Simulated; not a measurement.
# ThCu2P2: the cost of one run

Computed with an electronic-structure code (DFT PBE+U, PAW, plane waves, scalar-relativistic; U − J = 4.5 eV on Cu d, unless a step's input says otherwise).

## (1) The structure to begin with

Symmetry: P-3m1, No. 164, trigonal system. The conventional cell has a = 4.028 Å, b = 4.028 Å, c = 6.469 Å, α = 90.00°, β = 90.00°, γ = 120.00°. P (site symmetry 3m) has 4 Cu at 2.41 Å and 3 Th at 2.89 Å as nearest neighbours. Cu (site symmetry 3m) is surrounded by 4 P at 2.41 Å. Th (site symmetry -3m) is surrounded by 6 P at 2.89 Å and 6 Cu at 3.30 Å.

Coordinates:

```
CELL_PARAMETERS angstrom
4.02800 0.00000 0.00000
-2.01400 3.48835 0.00000
0.00000 0.00000 6.46900
ATOMIC_POSITIONS crystal
P 0.33333 0.66667 0.26450
P 0.66667 0.33333 0.73550
Cu 0.33333 0.66667 0.63700
Cu 0.66667 0.33333 0.36300
Th 0.00000 0.00000 0.00000
```

Atoms are counted from 1 in the order of input.yaml (Th5 and so on).

First come: parallel moments, plain SCF; opposed moments +-, plain SCF; no spin polarisation; spin on, no moments given (the program may seed its own), plain SCF. What is tried next depends on their ends.

A plain SCF has the search for lower states switched off and ends at the first converged state. Ends within 0.2 meV/atom and 0.1 μB count as one state.

Moments by site are taken inside atomic spheres; the rest lies between them.

## (2) Parallel moments, plain SCF

The input, input.yaml:

```yaml
crystal:
  lattice:
    - [4.02799986, 0.0, 0.0]
    - [-2.01399993, 3.4883502, 0.0]
    - [0.0, 0.0, 6.469]
  atoms:
    - { symbol: P, position: [0.33333333, 0.66666667, 0.2645] }
    - { symbol: P, position: [0.66666667, 0.33333333, 0.7355] }
    - { symbol: Cu, position: [0.33333333, 0.66666667, 0.637], spin: 1.0 }
    - { symbol: Cu, position: [0.66666667, 0.33333333, 0.363], spin: 1.0 }
    - { symbol: Th, position: [0.0, 0.0, 0.0] }
magnetization:
  spin_polarized: true
hamiltonian:
  xc: pbe
  pseudopotentials: { kind: paw }
  hubbard: { sites: [{ species: Cu, l: d, u_eff: 4.5 }] }
basis:
  ecutwfc: 420
kpoints:
  mp_grid: { grid: [6, 6, 4] }
scf:
  occupations: { method: fermi_dirac, width: 0.05 }
  lower_state_search: "off"
output:
  forces: true
  stress: true
  write_density: true
  write_potential: true
  elf: true
  volumetric_format: npy
```

Command:

```
$ dft run input.yaml --threads 2 --pin off --max-ram 5120MiB --backend cpu --events-out ev --progress --plain --runs-dir out
```

Q: Estimate wall time and peak memory on 2 threads of Arm Neoverse V2, shared host.

About 12 s, with a peak of 0.56 GiB.
